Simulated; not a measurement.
# LuBi₂IO₄: reading a single point

```
Bi I O Lu
1.0
     3.84037    0.00000    0.00000
     0.00000    3.84037    0.00000
     0.00000    0.00000    9.46778
Bi I O Lu
2 1 4 1
Direct
  0.50000 0.50000 0.74280
  0.50000 0.50000 0.25720
  0.00000 0.00000 0.50000
  0.50000 0.00000 0.86000
  0.00000 0.50000 0.86000
  0.50000 0.00000 0.14000
  0.00000 0.50000 0.14000
  0.00000 0.00000 0.00000
```

Single point with PBE, no spin polarisation. Cutoff 420 eV, PAW datasets, 7×7×3 Γ-centred k mesh, fermi-dirac filling (width 0.1 eV).

(1) Which orbitals make up the band edges?

(2) Give the Bader charges.

(3) What is the formation energy?

(4) Which atom feels the largest force, and which way?

(5) What do density and ELF say about some of the short contacts?

(6) What is the band gap?

(7) What does the stress say?

Origin: a database entry at a rescaled volume. Caveats: no spin-orbit coupling, which can shift this gap by tenths of an eV.

## Answers

(1) Within 0.7 eV of the edges, the states project mainly on I p (44 %) and O p (40 %) below the gap and on Bi p (69 %) above it.

(2) Bader charges in e: Lu +2.20, Bi +1.73, I -0.60, O -1.27. In the mean Lu gives up most and O takes most.

(3) -1.85 eV an atom against the elements' usual phases (free molecules for gases, crystals otherwise, with no correction for O₂ or N₂), so it is bound against them; other compounds may still compete. Relaxing would lower it.

(4) The largest is on Bi1 (and as large on other atoms): 0.58 eV/Å, components (0.00, 0.00, -0.58). It makes 120° with the line to a nearest neighbour, O4 at 2.22 Å.

(5) Bi–O at 2.22 Å: least valence density 0.57 e/Å³ and ELF 0.25 there. O–Lu at 2.33 Å: least valence density 0.37 e/Å³ and ELF 0.14 there. I–Bi at 3.56 Å: least valence density 0.11 e/Å³ and ELF 0.15 there, a closed-shell (ionic or weak) contact. These are pseudo-fields; inside the PAW spheres they differ from the all-electron ones.

(6) The gap is 1.63 eV, indirect (the least direct gap found is 2.00 eV).

(7) The pressure is 6.7 GPa (compression positive), so with the atoms held at these fractions the cell would first expand. The principal stresses 6.0, 7.1, 7.1 GPa differ, so its shape would change too.

Run time: the run behind this (8 atoms in its input) took 2.2 min of wall time on one thread (processor not recorded). The program was a development build.
